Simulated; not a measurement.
Geometry optimisation: input, command and trajectory.

```yaml
crystal:
  lattice:
    - [-1.0e-10, -5.4944848187, -5.1426924465]
    - [-4.7583634337, 2.7472424094, -5.1426924465]
    - [4.7583634338, 2.7472424093, -5.1426924465]
  atoms:
    - { symbol: Al, position: [0.0014993996, 0.000572038, 0.000572038] }
    - { symbol: Al, position: [0.6660078804, 0.3326745471, 0.0012889324] }
    - { symbol: Al, position: [-0.000644727, 0.6660219397, 0.332747458] }
    - { symbol: Al, position: [-0.000644727, 0.332747458, 0.6660219397] }
    - { symbol: Al, position: [0.6660078804, 0.0012889324, 0.3326745471] }
    - { symbol: Al, position: [0.3339053713, 0.6681660663, 0.000572038] }
    - { symbol: Al, position: [0.3346222657, 0.3326745471, 0.3326745471] }
    - { symbol: Al, position: [0.6660807913, 0.6660219397, 0.6660219397] }
    - { symbol: Al, position: [0.3339053713, 0.000572038, 0.6681660663] }
    - { symbol: Ga, position: [0.0604814437, 0.3878897785, 0.0558612517] }
    - { symbol: Ga, position: [0.389194585, 0.7271481104, 0.3878897785] }
    - { symbol: Ga, position: [0.389194585, 0.3878897785, 0.7271481104] }
    - { symbol: Ga, position: [0.0604814437, 0.0558612517, 0.3878897785] }
    - { symbol: Ga, position: [0.7212231119, 0.7271481104, 0.0558612517] }
    - { symbol: Ga, position: [0.7199220929, 0.3865887596, 0.3865887596] }
    - { symbol: Ga, position: [0.0561015093, 0.7227681759, 0.7227681759] }
    - { symbol: Ga, position: [0.7212231119, 0.0558612517, 0.7271481104] }
    - { symbol: "N", position: [0.5312930728, 0.1979597394, 0.1979597394], spin: 0.25 }
    - { symbol: "N", position: [0.1841684336, 0.5185876357, 0.1847788594] }
    - { symbol: "N", position: [0.5181121928, 0.8508351003, 0.5185876357] }
    - { symbol: "N", position: [0.5181121928, 0.5185876357, 0.8508351003] }
    - { symbol: "N", position: [0.1841684336, 0.1847788594, 0.5185876357] }
    - { symbol: "N", position: [0.851920969, 0.8508351003, 0.1847788594] }
    - { symbol: "N", position: [0.8505975866, 0.5172642532, 0.5172642532] }
    - { symbol: "N", position: [0.1844671914, 0.8511338581, 0.8511338581] }
    - { symbol: "N", position: [0.851920969, 0.1847788594, 0.8508351003] }
    - { symbol: "N", position: [0.1036409678, 0.1295544201, 0.1295544201], spin: 0.25 }
    - { symbol: "N", position: [0.7932768771, 0.4599435437, 0.121714991] }
    - { symbol: "N", position: [0.1229840557, 0.7896507224, 0.4573600598] }
    - { symbol: "N", position: [0.1229840557, 0.4573600598, 0.7896507224] }
    - { symbol: "N", position: [0.7932768771, 0.121714991, 0.4599435437] }
    - { symbol: "N", position: [0.4628877534, 0.7703076344, 0.1295544201], spin: 0.25 }
    - { symbol: "N", position: [0.4550483243, 0.4599435437, 0.4599435437] }
    - { symbol: "N", position: [0.7906933932, 0.7896507224, 0.7896507224] }
    - { symbol: "N", position: [0.4628877534, 0.1295544201, 0.7703076344], spin: 0.25 }
  host:
    lattice:
      - [3.1722422892, 0.0, 0.0]
      - [-1.5861211446, 2.7472424094, 0.0]
      - [0.0, 0.0, 5.1426924465]
    atoms:
      - { symbol: Al, position: [0.0, 0.0, 0.9992981785] }
      - { symbol: Ga, position: [0.6666666667, 0.3333333333, 0.4972742233] }
      - { symbol: "N", position: [0.6666666667, 0.3333333333, 0.1116605988] }
      - { symbol: "N", position: [0.0, 0.0, 0.6281670095] }
total_charge: -2
basis:
  ecutwfc: 420
  xc_grid: 2
kpoints:
  mp_grid: { grid: [2, 2, 2], shift: [0.5, 0.5, 0.5] }
hamiltonian:
  xc: pbe
scf:
  occupations: { method: gaussian, width: 0.01 }
output:
  forces: true
  stress: false
  eigenvalues: true
  populations: true
  charged_corrections:
    defect_position: [0.38979748, 0.05646415, 0.05646415]
    epsilon: [[9.3107, 0.0, 0.0], [0.0, 9.3107, 0.0], [0.0, 0.0, 10.5146]]
magnetization:
  spin_polarized: true
relax:
  adjacent_minimum: "off"
  f_tol: 0.025
  max_steps: 45
```

```bash
dft run input.yaml --threads 4 --pin off --max-ram 6144MiB --backend cpu --events-out ev --progress --plain --runs-dir out
```

Theory: DFT PBE, scalar-relativistic, plane waves, PAW.

The cell holds a point defect: Ga vacancy (site c), charge −2.

Of 5 frames 5 are shown, positions in Å and forces in eV/Å; the SCF threshold varies from step to step.

```xyz
35
Lattice="0.0000 -5.4945 -5.1427 -4.7584 2.7472 -5.1427 4.7584 2.7472 -5.1427" Properties=species:S:1:pos:R:3:forces:R:3 pbc="T T T" step=1 free_energy_over_end_meV_per_atom=3.28
Al    0.0000   -0.0051   -0.0136    0.0000    0.2029   -0.5815
Al   -1.5769   -2.7419   -5.1425    0.8335    0.4812   -0.0087
Al   -1.5858    2.7474   -5.1330   -0.1363   -0.0787    0.0372
Al    1.5858    2.7474   -5.1330    0.1363   -0.0787    0.0372
Al    1.5769   -2.7419   -5.1425   -0.8335    0.4812   -0.0087
Al   -3.1767    0.0025   -5.1563    0.1757   -0.1014   -0.5815
Al    0.0000   -0.0107   -5.1425    0.0000   -0.9624   -0.0087
Al    0.0000   -0.0003  -10.2757    0.0000    0.1574    0.0372
Al    3.1767    0.0025   -5.1563   -0.1757   -0.1014   -0.5815
Ga   -1.5799    0.8868   -2.5931    0.4213    0.0349    0.1924
Ga   -1.6143    0.9249   -7.7358   -0.1804   -0.3823    0.1924
Ga    1.6143    0.9249   -7.7358    0.1804   -0.3823    0.1924
Ga    1.5799    0.8868   -2.5931   -0.4213    0.0349    0.1924
Ga   -3.1942   -1.8116   -7.7358    0.2408    0.3474    0.1924
Ga    0.0000   -1.8315   -7.6786    0.0000    0.0000    0.6053
Ga    0.0000    3.6630   -7.7225    0.0000    0.0000    0.0003
Ga    3.1942   -1.8116   -7.7358   -0.2408    0.3474    0.1924
N     0.0000   -1.8315   -4.7684    0.0000    0.0000   -0.1238
N    -1.5884    0.9204   -4.5643   -0.0678    0.2024   -0.0017
N    -1.5810    0.9154   -9.7070    0.2092   -0.0425   -0.0017
N     1.5810    0.9154   -9.7070   -0.2092   -0.0425   -0.0017
N     1.5884    0.9204   -4.5643    0.0678    0.2024   -0.0017
N    -3.1693   -1.8358   -9.7070    0.1414   -0.1599   -0.0017
N     0.0000   -1.8315   -9.6946    0.0000    0.0000   -0.1430
N     0.0000    3.6630   -9.7029    0.0000    0.0000    0.2669
N     3.1693   -1.8358   -9.7070   -0.1414   -0.1599   -0.0017
N     0.0000    0.1424   -1.8655    0.0000   -0.0009    0.2296
N    -1.6094   -2.7607   -7.0709   -0.3126   -0.1805   -0.3023
N    -1.5812    2.7501   -7.0455    0.1376    0.0794    0.0425
N     1.5812    2.7501   -7.0455   -0.1376    0.0794    0.0425
N     1.6094   -2.7607   -7.0709    0.3126   -0.1805   -0.3023
N    -3.0489   -0.0712   -7.0082   -0.0008    0.0005    0.2296
N     0.0000    0.0269   -7.0709    0.0000    0.3610   -0.3023
N     0.0000   -0.0057  -12.1882    0.0000   -0.1589    0.0425
N     3.0489   -0.0712   -7.0082    0.0008    0.0005    0.2296
35
Lattice="0.0000 -5.4945 -5.1427 -4.7584 2.7472 -5.1427 4.7584 2.7472 -5.1427" Properties=species:S:1:pos:R:3:forces:R:3 pbc="T T T" step=2 free_energy_over_end_meV_per_atom=0.55
Al    0.0000   -0.0019   -0.0218    0.0000    0.0725   -0.1865
Al   -1.5590   -2.7316   -5.1523    0.3854    0.2225    0.0449
Al   -1.5875    2.7465   -5.1287   -0.0187   -0.0108    0.0450
Al    1.5875    2.7465   -5.1287    0.0187   -0.0108    0.0450
Al    1.5590   -2.7316   -5.1523   -0.3854    0.2225    0.0449
Al   -3.1739    0.0010   -5.1645    0.0628   -0.0363   -0.1865
Al    0.0000   -0.0313   -5.1523    0.0000   -0.4450    0.0449
Al    0.0000    0.0015  -10.2714    0.0000    0.0216    0.0450
Al    3.1739    0.0010   -5.1645   -0.0628   -0.0363   -0.1865
Ga   -1.5668    0.8776   -2.5908    0.0941    0.0423    0.0429
Ga   -1.6288    0.9181   -7.7334   -0.0104   -0.1027    0.0429
Ga    1.6288    0.9181   -7.7334    0.0104   -0.1027    0.0429
Ga    1.5668    0.8776   -2.5908   -0.0941    0.0423    0.0429
Ga   -3.1956   -1.7957   -7.7334    0.0837    0.0603    0.0429
Ga    0.0000   -1.8315   -7.6500    0.0000    0.0000    0.1949
Ga    0.0000    3.6630   -7.7172    0.0000    0.0000   -0.0447
Ga    3.1956   -1.7957   -7.7334   -0.0837    0.0603    0.0429
N     0.0000   -1.8315   -4.7554    0.0000    0.0000   -0.2534
N    -1.5838    0.9180   -4.5662   -0.0706    0.0827   -0.0032
N    -1.5853    0.9126   -9.7089    0.1069    0.0198   -0.0032
N     1.5853    0.9126   -9.7089   -0.1069    0.0198   -0.0032
N     1.5838    0.9180   -4.5662    0.0706    0.0827   -0.0032
N    -3.1691   -1.8306   -9.7089    0.0363   -0.1024   -0.0032
N     0.0000   -1.8315   -9.6821    0.0000    0.0000   -0.1764
N     0.0000    3.6630   -9.6969    0.0000    0.0000    0.1223
N     3.1691   -1.8306   -9.7089   -0.0363   -0.1024   -0.0032
N     0.0000    0.1207   -1.8647    0.0000    0.0646    0.1496
N    -1.6225   -2.7682   -7.0833   -0.0694   -0.0401   -0.1032
N    -1.5828    2.7492   -7.0430    0.0533    0.0308    0.0236
N     1.5828    2.7492   -7.0430   -0.0533    0.0308    0.0236
N     1.6225   -2.7682   -7.0833    0.0694   -0.0401   -0.1032
N    -3.0677   -0.0603   -7.0074    0.0560   -0.0323    0.1496
N     0.0000    0.0420   -7.0833    0.0000    0.0801   -0.1032
N     0.0000   -0.0038  -12.1857    0.0000   -0.0616    0.0236
N     3.0677   -0.0603   -7.0074   -0.0560   -0.0323    0.1496
35
Lattice="0.0000 -5.4945 -5.1427 -4.7584 2.7472 -5.1427 4.7584 2.7472 -5.1427" Properties=species:S:1:pos:R:3:forces:R:3 pbc="T T T" step=3 free_energy_over_end_meV_per_atom=0.02
Al    0.0000    0.0013   -0.0218    0.0000   -0.0091   -0.0188
Al   -1.5474   -2.7249   -5.1577   -0.0299   -0.0173    0.0193
Al   -1.5883    2.7460   -5.1259    0.0233    0.0134    0.0094
Al    1.5883    2.7460   -5.1259   -0.0233    0.0134    0.0094
Al    1.5474   -2.7249   -5.1577    0.0299   -0.0173    0.0193
Al   -3.1711   -0.0006   -5.1645   -0.0079    0.0046   -0.0188
Al    0.0000   -0.0447   -5.1577    0.0000    0.0346    0.0193
Al    0.0000    0.0025  -10.2686    0.0000   -0.0269    0.0094
Al    3.1711   -0.0006   -5.1645    0.0079    0.0046   -0.0188
Ga   -1.5639    0.8777   -2.5890   -0.0120    0.0042   -0.0035
Ga   -1.6302    0.9155   -7.7317    0.0096    0.0083   -0.0035
Ga    1.6302    0.9155   -7.7317   -0.0096    0.0083   -0.0035
Ga    1.5639    0.8777   -2.5890    0.0120    0.0042   -0.0035
Ga   -3.1941   -1.7932   -7.7317   -0.0024   -0.0125   -0.0035
Ga    0.0000   -1.8315   -7.6440    0.0000    0.0000    0.0050
Ga    0.0000    3.6630   -7.7164    0.0000    0.0000   -0.0222
Ga    3.1941   -1.7932   -7.7317    0.0024   -0.0125   -0.0035
N     0.0000   -1.8315   -4.7773    0.0000    0.0000   -0.0436
N    -1.5830    0.9176   -4.5662   -0.0123   -0.0019    0.0124
N    -1.5861    0.9121   -9.7088    0.0045    0.0116    0.0124
N     1.5861    0.9121   -9.7088   -0.0045    0.0116    0.0124
N     1.5830    0.9176   -4.5662    0.0123   -0.0019    0.0124
N    -3.1690   -1.8297   -9.7088   -0.0078   -0.0097    0.0124
N     0.0000   -1.8315   -9.6876    0.0000    0.0000   -0.0489
N     0.0000    3.6630   -9.6928    0.0000    0.0000    0.0245
N     3.1690   -1.8297   -9.7088    0.0078   -0.0097    0.0124
N     0.0000    0.1287   -1.8557    0.0000    0.0163    0.0131
N    -1.6256   -2.7700   -7.0901    0.0161    0.0093   -0.0059
N    -1.5819    2.7497   -7.0406   -0.0119   -0.0069   -0.0065
N     1.5819    2.7497   -7.0406    0.0119   -0.0069   -0.0065
N     1.6256   -2.7700   -7.0901   -0.0161    0.0093   -0.0059
N    -3.0608   -0.0643   -6.9984    0.0141   -0.0082    0.0131
N     0.0000    0.0456   -7.0901    0.0000   -0.0186   -0.0059
N     0.0000   -0.0049  -12.1832    0.0000    0.0138   -0.0065
N     3.0608   -0.0643   -6.9984   -0.0141   -0.0082    0.0131
35
Lattice="0.0000 -5.4945 -5.1427 -4.7584 2.7472 -5.1427 4.7584 2.7472 -5.1427" Properties=species:S:1:pos:R:3:forces:R:3 pbc="T T T" step=4 free_energy_over_end_meV_per_atom=0.00
Al    0.0000    0.0008   -0.0226    0.0000   -0.0017   -0.0008
Al   -1.5489   -2.7258   -5.1568   -0.0042   -0.0024    0.0092
Al   -1.5878    2.7463   -5.1259    0.0067    0.0039    0.0028
Al    1.5878    2.7463   -5.1259   -0.0067    0.0039    0.0028
Al    1.5489   -2.7258   -5.1568    0.0042   -0.0024    0.0092
Al   -3.1716   -0.0004   -5.1653   -0.0015    0.0009   -0.0008
Al    0.0000   -0.0430   -5.1568    0.0000    0.0049    0.0092
Al    0.0000    0.0019  -10.2686    0.0000   -0.0077    0.0028
Al    3.1716   -0.0004   -5.1653    0.0015    0.0009   -0.0008
Ga   -1.5645    0.8786   -2.5886   -0.0098    0.0009   -0.0047
Ga   -1.6291    0.9156   -7.7313    0.0057    0.0080   -0.0047
Ga    1.6291    0.9156   -7.7313   -0.0057    0.0080   -0.0047
Ga    1.5645    0.8786   -2.5886    0.0098    0.0009   -0.0047
Ga   -3.1936   -1.7942   -7.7313   -0.0041   -0.0089   -0.0047
Ga    0.0000   -1.8315   -7.6449    0.0000    0.0000    0.0289
Ga    0.0000    3.6630   -7.7172    0.0000    0.0000   -0.0106
Ga    3.1936   -1.7942   -7.7313    0.0041   -0.0089   -0.0047
N     0.0000   -1.8315   -4.7832    0.0000    0.0000   -0.0027
N    -1.5841    0.9182   -4.5653    0.0036   -0.0029    0.0025
N    -1.5850    0.9128   -9.7080   -0.0043   -0.0017    0.0025
N     1.5850    0.9128   -9.7080    0.0043   -0.0017    0.0025
N     1.5841    0.9182   -4.5653   -0.0036   -0.0029    0.0025
N    -3.1691   -1.8310   -9.7080   -0.0007    0.0046    0.0025
N     0.0000   -1.8315   -9.6901    0.0000    0.0000   -0.0154
N     0.0000    3.6630   -9.6925    0.0000    0.0000    0.0064
N     3.1691   -1.8310   -9.7080    0.0007    0.0046    0.0025
N     0.0000    0.1315   -1.8552    0.0000    0.0008    0.0016
N    -1.6249   -2.7696   -7.0897    0.0013    0.0007   -0.0099
N    -1.5820    2.7496   -7.0407   -0.0066   -0.0038   -0.0006
N     1.5820    2.7496   -7.0407    0.0066   -0.0038   -0.0006
N     1.6249   -2.7696   -7.0897   -0.0013    0.0007   -0.0099
N    -3.0584   -0.0657   -6.9979    0.0007   -0.0004    0.0016
N     0.0000    0.0448   -7.0897    0.0000   -0.0015   -0.0099
N     0.0000   -0.0048  -12.1834    0.0000    0.0076   -0.0006
N     3.0584   -0.0657   -6.9979   -0.0007   -0.0004    0.0016
35
Lattice="0.0000 -5.4945 -5.1427 -4.7584 2.7472 -5.1427 4.7584 2.7472 -5.1427" Properties=species:S:1:pos:R:3:forces:R:3 pbc="T T T" step=5 free_energy_over_end_meV_per_atom=0.00
Al    0.0000    0.0008   -0.0232    0.0000    0.0000   -0.0005
Al   -1.5495   -2.7261   -5.1562   -0.0018   -0.0010    0.0003
Al   -1.5870    2.7467   -5.1255   -0.0007   -0.0004    0.0014
Al    1.5870    2.7467   -5.1255    0.0007   -0.0004    0.0014
Al    1.5495   -2.7261   -5.1562    0.0018   -0.0010    0.0003
Al   -3.1715   -0.0004   -5.1659    0.0000    0.0000   -0.0005
Al    0.0000   -0.0423   -5.1562    0.0000    0.0021    0.0003
Al    0.0000    0.0010  -10.2682    0.0000    0.0008    0.0014
Al    3.1715   -0.0004   -5.1659    0.0000    0.0000   -0.0005
Ga   -1.5651    0.8787   -2.5891   -0.0034   -0.0008    0.0010
Ga   -1.6287    0.9160   -7.7318    0.0010    0.0034    0.0010
Ga    1.6287    0.9160   -7.7318   -0.0010    0.0034    0.0010
Ga    1.5651    0.8787   -2.5891    0.0034   -0.0008    0.0010
Ga   -3.1938   -1.7948   -7.7318   -0.0024   -0.0025    0.0010
Ga    0.0000   -1.8315   -7.6401    0.0000    0.0000   -0.0022
Ga    0.0000    3.6630   -7.7180    0.0000    0.0000    0.0016
Ga    3.1938   -1.7948   -7.7318    0.0024   -0.0025    0.0010
N     0.0000   -1.8315   -4.7853    0.0000    0.0000    0.0010
N    -1.5842    0.9182   -4.5653    0.0009   -0.0010   -0.0002
N    -1.5849    0.9128   -9.7080   -0.0014   -0.0003   -0.0002
N     1.5849    0.9128   -9.7080    0.0014   -0.0003   -0.0002
N     1.5842    0.9182   -4.5653   -0.0009   -0.0010   -0.0002
N    -3.1691   -1.8310   -9.7080   -0.0004    0.0013   -0.0002
N     0.0000   -1.8315   -9.6893    0.0000    0.0000   -0.0039
N     0.0000    3.6630   -9.6927    0.0000    0.0000   -0.0015
N     3.1691   -1.8310   -9.7080    0.0004    0.0013   -0.0002
N     0.0000    0.1323   -1.8557    0.0000   -0.0026    0.0012
N    -1.6257   -2.7701   -7.0898    0.0030    0.0017   -0.0004
N    -1.5820    2.7496   -7.0406   -0.0007   -0.0004   -0.0018
N     1.5820    2.7496   -7.0406    0.0007   -0.0004   -0.0018
N     1.6257   -2.7701   -7.0898   -0.0030    0.0017   -0.0004
N    -3.0576   -0.0662   -6.9984   -0.0022    0.0013    0.0012
N     0.0000    0.0457   -7.0898    0.0000   -0.0035   -0.0004
N     0.0000   -0.0047  -12.1833    0.0000    0.0008   -0.0018
N     3.0576   -0.0662   -6.9984    0.0022    0.0013    0.0012
```

The relaxation kept the symmetry at the defect while a level is partly filled, so a distortion that splits the level (Jahn–Teller) was held off and may lie lower. The cell is also small for a charged defect.

Wall time of the runs: PBE single point (36 atoms), 8.2 s on 4 threads of Arm Neoverse V1; PBE relaxation (35 atoms), 76 s on 4 threads (processor not recorded). The times give a sense of scale, and aren't a controlled comparison. Some machines were shared, so the times are rough. The program was a development build.
